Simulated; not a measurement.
All cells below were computed with PBE (plane-wave PAW, no spin polarisation, atoms fixed as given).

Task: Which of them gave these results: gap on the mesh 4.33 eV, pressure 1.1 GPa, largest force 0.23 eV/Å, largest positive Bader charge +2.14 e?
A.
LaOF (420 eV, 7×7×7 mesh on the cell that ran, as a rule the primitive one, fermi-dirac 0.0141 eV)
```
O La F
1.0
     2.02918    3.51465    0.00000
    -2.02918    3.51465    0.00000
     0.00000   -2.34310    6.72200
O La F
2 2 2
Direct
  0.12180 0.12180 0.36540
  0.87820 0.87820 0.63460
  0.24240 0.24240 0.72720
  0.75760 0.75760 0.27280
  0.37010 0.37010 0.11030
  0.62990 0.62990 0.88970
```
B.
LaBr2 (420 eV, 9×9×3 mesh on the cell that ran, as a rule the primitive one, fermi-dirac 0.1 eV)
```cif
data_structure
_symmetry_space_group_name_H-M 'P6_3/mmc'
_symmetry_Int_Tables_number 194
_cell_length_a 4.1278
_cell_length_b 4.1278
_cell_length_c 13.9982
_cell_angle_alpha 90.000
_cell_angle_beta 90.000
_cell_angle_gamma 120.000
_cell_volume 206.55
loop_
_atom_site_label
_atom_site_type_symbol
_atom_site_symmetry_multiplicity
_atom_site_Wyckoff_symbol
_atom_site_fract_x
_atom_site_fract_y
_atom_site_fract_z
_atom_site_occupancy
La1 La 2 b 0.00000 0.00000 0.75000 1
Br1 Br 4 f 0.33333 0.66667 0.89070 1
```
C.
LaMgTl (420 eV, 5×5×7 mesh on the cell that ran, as a rule the primitive one, fermi-dirac 0.1 eV)
```
La Mg Tl
1.0
     7.90220    0.00000    0.00000
    -3.95110    6.84350    0.00000
     0.00000    0.00000    4.83295
La Mg Tl
3 3 3
Direct
  0.42374 0.00000 0.00000
  0.57626 0.57626 0.00000
  0.00000 0.42374 0.00000
  0.75520 0.00000 0.50000
  0.24480 0.24480 0.50000
  0.00000 0.75520 0.50000
  0.00000 0.00000 0.00000
  0.66670 0.33330 0.50000
  0.33330 0.66670 0.50000
```

Result: A. The others gave LaBr2: no gap, -0.4 GPa; LaMgTl: no gap, 0.0 GPa.

Origins: LaBr2, a database entry at a rescaled volume; LaMgTl, a database entry at a rescaled volume; LaOF, a known structure type with other elements, at an estimated volume. Caveats for one or more cells: many states at the Fermi level without spin polarisation, so a magnetic state may lie lower.

Time and hardware: 3 timed runs behind this (inputs of 6 to 9 atoms) took 30 to 99 s of wall time each, on one thread (processor not recorded). Launch command of the longest: `dft run input.yaml --threads 1 --pin off --max-ram 2560MiB --backend cpu --events-out ev --progress --plain --runs-dir out`. The program was a development build.
